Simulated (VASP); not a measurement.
# HfH2 (I4/mmm) in VASP: further runs

One crystal, HfH2, is run at these levels: PBEsol; tasks: single point.

All numbers are computed with VASP 6.6.1; they aren't measurements. Logs are shortened: lines on timing, memory, paths and dates and some standing lists are left out, and cuts for length are marked.

## Step 1: Starting point

The structure is tetragonal, space group I4/mmm (No. 139). Conventional cell: a = 3.478 Å, b = 3.478 Å, c = 4.361 Å, α = 90.00°, β = 90.00°, γ = 90.00°. Around Hf (site symmetry 4/mmm) lie 8 H at 2.05 Å. H (site symmetry -4m2) has 4 Hf at 2.05 Å and 2 H at 2.18 Å as nearest neighbours.

## Step 2: Single point, PBEsol

Contents of INCAR:

```
PREC = Accurate
ENCUT = 650
EDIFF = 1E-6
ISMEAR = 1
SIGMA = 0.15
LREAL = False
LASPH = True
NELM = 100
ALGO = Normal
ISIF = 2
LWAVE = False
LCHARG = False
GGA = PS
NBANDS = 13
ADDGRID = False
```

Contents of KPOINTS:

```
Automatic mesh
0
Gamma
  14 14 14
```

Contents of POSCAR:

```
HfH2
1.0
   -1.7390000000      1.7390000000      2.1805000000
    1.7390000000     -1.7390000000      2.1805000000
    1.7390000000      1.7390000000     -2.1805000000
Hf H
1 2
Direct
    0.0000000000      0.0000000000      0.0000000000
    0.2500000000      0.7500000000      0.5000000000
    0.7500000000      0.2500000000      0.5000000000
```

Potentials or basis: VASP PAW PBE potentials, release 64 (Hf_pv, H_s).

Run with:

```console
$ cat potpaw_PBE.64/Hf_pv/POTCAR potpaw_PBE.64/H_s/POTCAR > POTCAR
$ mpirun -np 1 vasp_std > vasp.out
```

OUTCAR:

```text
PREC = Accurate
   ENCUT = 650
   EDIFF = 1E-6
   ISMEAR = 1
   LREAL = False
   LASPH = True
   NELM = 100
   ISIF = 2
   GGA = PS

 Found    244 irreducible k-points:

 Following reciprocal coordinates:
            Coordinates               Weight
  0.000000  0.000000  0.000000      1.000000
  0.071429  0.000000 -0.000000      8.000000
  0.142857  0.000000 -0.000000      8.000000
  0.214286  0.000000 -0.000000      8.000000
  0.285714  0.000000  0.000000      8.000000
  0.357143  0.000000 -0.000000      8.000000
   k-points           NKPTS =    244   k-points in BZ     NKDIM =    244   number of bands    NBANDS=     13
   number of dos      NEDOS =    301   number of ions     NIONS =      3
   total plane-waves  NPLWV =  21952
   dimension x,y,z NGX =    28 NGY =   28 NGZ =   28
   dimension x,y,z NGXF=    56 NGYF=   56 NGZF=   56
   ions per type =               1   2
   NGX,Y,Z   is equivalent  to a cutoff of  14.16, 14.16, 14.16 a.u.
   NGXF,Y,Z  is equivalent  to a cutoff of  28.33, 28.33, 28.33 a.u.
 SYSTEM =  unknown system
   PREC   = accura    normal or accurate (medium, high low for compatibility)
   ISTART =      0    job   : 0-new  1-cont  2-samecut
   ICHARG =      2    charge: 1-file 2-atom 10-const
   ISPIN  =      1    spin polarized calculation?
   LNONCOLLINEAR =      F non collinear calculations
   LSORBIT =      F    spin-orbit coupling
   LASPH  =      T    aspherical Exc in radial PAW
   ENCUT  =  650.0 eV  47.77 Ry    6.91 a.u.   6.83  6.83  6.83*2*pi/ulx,y,z
   NELM   =    100;   NELMIN=  2; NELMDL= -5     # of ELM steps
   EDIFF  = 0.1E-05   stopping-criterion for ELM
   LREAL  =      F    real-space projection
   EDIFFG = 0.1E-04   stopping-criterion for IOM
   NSW    =      0    number of steps for IOM
   IBRION =     -1    ionic relax: 0-MD 1-quasi-New 2-CG
   NFREE  =      0    steps in history (QN), initial steepest desc. (CG)
   ISIF   =      2    stress and relaxation
   ISYM   =      2    0-nonsym 1-usesym 2-fastsym
   POTIM  = 0.5000    time-step for ionic-motion
   TEBEG  =    0.0;   TEEND  =   0.0 temperature during run
   PSTRESS=    0.0 pullay stress
   NELECT =      12.0000    total number of electrons
   NUPDOWN=      -1.0000    fix difference up-down
   EMIN   =  10.00;   EMAX   =-10.00  energy-range for DOS
   EFERMI =   0.00;   METHOD = LEGACY
   ISMEAR =     1;   SIGMA  =   0.15  broadening in eV -4-tet -1-fermi 0-gaus
   EFERMI_NEDOS =   21; number of points for ismear=-14 and -15
   IALGO  =     38    algorithm
   IMIX   =      4    mixing-type and parameters
     AMIX     =   0.40;   BMIX     =  1.00
     AMIX_MAG =   1.60;   BMIX_MAG =  1.00
  volume/ion in A,a.u.               =       8.79        59.33
  Fermi-wavevector in a.u.,A,eV,Ry     =   1.259109  2.379372 21.570088  1.585357
  Thomas-Fermi vector in A             =   2.392686
   LORBIT       =      0    0 simple, 1 ext, 2 COOP (PROOUT), +10 PAW based schemes
   GGA     = PS    functional components
   LHFCALC =     F    Hartree Fock is set to
   AEXX    =    0.0000 exact exchange contribution
   IVDW    =     0    specifies the selected vdW correction
   LEPSILON=     F    determine dielectric tensor
   LRPA    =     F    only Hartree local field effects (RPA)
 non-spin polarized calculation
 Methfessel and Paxton  Order N= 1 SIGMA  =   0.15
  energy-cutoff  :      650.00
  volume of cell :       26.38
 maximum number of plane-waves:      1010
   NGX = 13   NGY = 13   NGZ = 13

 number of electron      12.0000000 magnetization

 Free energy of the ion-electron system (eV)
  ---------------------------------------------------
  ext. energy  EPLUGINS =         0.00000000
  ---------------------------------------------------
  free energy    TOTEN  =       -18.84052770 eV

  energy without entropy =      -18.84111514  energy(sigma->0) =      -18.84072351

 E-fermi :   5.2412     XC(G=0): -11.5314

 val. band max:        5.2256921851   @ k =   0.0714   0.0714  -0.0000
 cond. band min:       5.2796036716   @ k =  -0.0714   0.4286   0.0714
 fundamental gap:      0.0539114865
 Fermi energy:         5.2411823414

 k-point     1 :       0.0000    0.0000    0.0000
  band No.  band energies     occupation
      1     -25.7038      2.00000
      2     -25.7038      2.00000
      3     -25.6469      2.00000
      4      -6.0356      2.00000
      5       3.9800      2.00000
      6       4.7462      2.00003
      7       4.7462      2.00003
      8       5.5307     -0.01991
      9       7.0745     -0.00000
     10       8.4115      0.00000
     11      16.6094      0.00000
     12      17.0541      0.00000
     13      17.0541      0.00000

 k-point     2 :       0.0714    0.0000   -0.0000
  band No.  band energies     occupation
      1     -25.7251      2.00000
      2     -25.7095      2.00000
      3     -25.6570      2.00000
      4      -5.8944      2.00000
      5       3.0065      2.00000
      6       4.8105      2.00038
      7       5.1999      1.44646
      8       6.2874     -0.00000
      9       7.0312     -0.00000
     10       8.3103      0.00000
     11      15.6516      0.00000
     12      17.3558      0.00000
     13      17.6614      0.00000
[... 33 lines left out ...]
 k-point     5 :       0.2857    0.0000    0.0000
  band No.  band energies     occupation
      1     -26.0395      2.00000
      2     -25.7743      2.00000
      3     -25.6872      2.00000
      4      -4.1961      2.00000
      5       0.2871      2.00000
      6       4.8141      2.00043
      7       5.9177     -0.00000
      8       7.8831     -0.00000
      9       7.9360     -0.00000
     10      10.2256      0.00000
     11      13.6722      0.00000
     12      15.3447      0.00000
     13      17.6893      0.00000

 k-point     6 :       0.3571    0.0000   -0.0000
  band No.  band energies     occupation
      1     -26.1503      2.00000
      2     -25.7972      2.00000
      3     -25.6941      2.00000
      4      -3.5959      2.00000
      5      -0.0149      2.00000
      6       4.6139      2.00000
      7       5.8926     -0.00000
      8       8.3590      0.00000
      9       8.7650      0.00000
     10      10.1838      0.00000
     11      13.0554      0.00000
     12      15.2702      0.00000
     13      17.6855      0.00000

 [... further k-points ...]

------------------------ aborting loop because EDIFF is reached ----------------------------------------

  FORCE on cell =-STRESS in cart. coord.  units (eV):
  Direction    XX          YY          ZZ          XY          YZ          ZX
  --------------------------------------------------------------------------------------
  -------------------------------------------------------------------------------------
  Total       -0.8403163     -0.8403163     -1.0679599      0.0000000      0.0000000     -0.0000000
  in kB      -51.0432243    -51.0432243    -64.8709563      0.0000000      0.0000000     -0.0000000
  external PRESSURE =     -55.6524683 kB  Pullay stress =       0.0000000 kB

 VOLUME and BASIS-vectors are now :
 -----------------------------------------------------------------------------
  energy-cutoff  :      650.00
  volume of cell :       26.38
      direct lattice vectors                 reciprocal lattice vectors
    -1.739000000  1.739000000  2.180500000     0.000000000  0.287521564  0.229305205
     1.739000000 -1.739000000  2.180500000     0.287521564  0.000000000  0.229305205
     1.739000000  1.739000000 -2.180500000     0.287521564  0.287521564  0.000000000

 POSITION                                       TOTAL-FORCE (eV/Angst)
 -----------------------------------------------------------------------------------
      0.00000      0.00000      0.00000        -0.000000      0.000000      0.000000
      1.73900     -0.00000      1.09025         0.000000     -0.000000      0.000000
     -0.00000      1.73900      1.09025        -0.000000      0.000000     -0.000000
 -----------------------------------------------------------------------------------
    total drift:                               -0.000000     -0.000000      0.000000

  FREE ENERGIE OF THE ION-ELECTRON SYSTEM (eV)
  ---------------------------------------------------
  free  energy   TOTEN  =       -18.8405276952 eV

  energy  without entropy=      -18.8411151416  energy(sigma->0) =      -18.84072351
```

OSZICAR:

```text
N       E                     dE             d eps       ncg     rms          rms(c)
DAV:   1     0.179965015614E+02    0.17997E+02   -0.72625E+03  6344   0.102E+03
DAV:   2    -0.190489623476E+02   -0.37045E+02   -0.35647E+02  7805   0.198E+02
DAV:   3    -0.199808240280E+02   -0.93186E+00   -0.92673E+00  7960   0.209E+01
DAV:   4    -0.199848496128E+02   -0.40256E-02   -0.40246E-02  7078   0.170E+00
DAV:   5    -0.199848747897E+02   -0.25177E-04   -0.25176E-04  8095   0.116E-01    0.470E+01
DAV:   6    -0.190532996755E+02    0.93158E+00   -0.61476E-01  6819   0.611E+00    0.298E+01
DAV:   7    -0.188814120856E+02    0.17189E+00   -0.82925E-01  7184   0.687E+00    0.513E+00
DAV:   8    -0.188429933886E+02    0.38419E-01   -0.15304E-01  6574   0.313E+00    0.225E+00
DAV:   9    -0.188405716754E+02    0.24217E-02   -0.80572E-03  7339   0.773E-01    0.508E-01
DAV:  10    -0.188405263974E+02    0.45278E-04   -0.87530E-04  7749   0.215E-01    0.205E-01
DAV:  11    -0.188405281922E+02   -0.17948E-05   -0.14771E-05  7603   0.339E-02    0.745E-02
DAV:  12    -0.188405276952E+02    0.49702E-06   -0.81307E-07  4896   0.714E-03
   1 F= -.18840528E+02 E0= -.18840724E+02  d E =0.587446E-03
```

Run time: 40 s. Hardware: 1 thread of Intel Xeon 6975P-C (Granite Rapids), shared host; peak memory 0.25 GiB.

The run converged, but some of its settings lie outside the range that counts as converged, so its numbers aren't taken as properties of the crystal.

Results:

```
Free energy            : -18.8405 eV
Pressure               : -5.6 GPa
Band gap on the k mesh : none (metal or under the smearing width)
```

Caveat: the PAW data sets were made with another functional, which shifts forces and pressure a little.

## Step 3: Single point, PBEsol

INCAR: that of step 2 with these lines changed.

```diff
@@ -4,3 +4,3 @@
 ISMEAR = 1
-SIGMA = 0.15
+SIGMA = 0.1
 LREAL = False
```

KPOINTS is that of step 2.

POSCAR is that of step 2.

Potentials or basis: VASP PAW PBE potentials, release 64 (Hf_pv, H_s).

Run with:

```console
$ cat potpaw_PBE.64/Hf_pv/POTCAR potpaw_PBE.64/H_s/POTCAR > POTCAR
$ mpirun -np 1 vasp_std > vasp.out
```

It took 41 s on 1 thread of Intel Xeon 6975P-C (Granite Rapids), shared host; peak memory 0.25 GiB.

These settings aren't checked as converged: the numbers below hold their error.

Results:

- Free energy: -18.8407 eV
- Pressure: -5.6 GPa
- Band gap on the k mesh: none (metal or under the smearing width)

Caveat: the PAW data sets were made with another functional, which shifts forces and pressure a little.

## Step 4: Single point, PBEsol

INCAR: that of step 3 with these lines changed.

```diff
@@ -1,6 +1,6 @@
 PREC = Accurate
-ENCUT = 650
+ENCUT = 520
 EDIFF = 1E-6
 ISMEAR = 1
-SIGMA = 0.1
+SIGMA = 0.15
 LREAL = False
```

Contents of KPOINTS:

```
Automatic mesh
0
Gamma
  16 16 16
```

POSCAR is that of step 3.

Run with:

```console
$ cat potpaw_PBE.64/Hf_pv/POTCAR potpaw_PBE.64/H_s/POTCAR > POTCAR
$ mpirun -np 1 vasp_std > vasp.out
```

It took 24 s on 1 thread of Intel Xeon 6975P-C (Granite Rapids), shared host; peak memory 0.24 GiB.

The run converged, but some of its settings lie outside the range that counts as converged, so its numbers aren't taken as properties of the crystal.

What came out:

```
Free energy            : -18.8398 eV
Pressure               : -5.6 GPa
Band gap on the k mesh : none (metal or under the smearing width)
```

Caveat: the PAW data sets were made with another functional, which shifts forces and pressure a little.

## Step 5: The reference run

An earlier run on the cell as given: functional PBE; potentials or basis VASP PAW PBE potentials, release 64 (Hf_pv, H); cutoff 520 eV; k mesh 11 × 11 × 11; occupations fermi-dirac, width 0.05 eV; no spin polarisation.

* Pressure: -1.3 GPa
* Band gap on the k mesh: none (metal or under the smearing width)
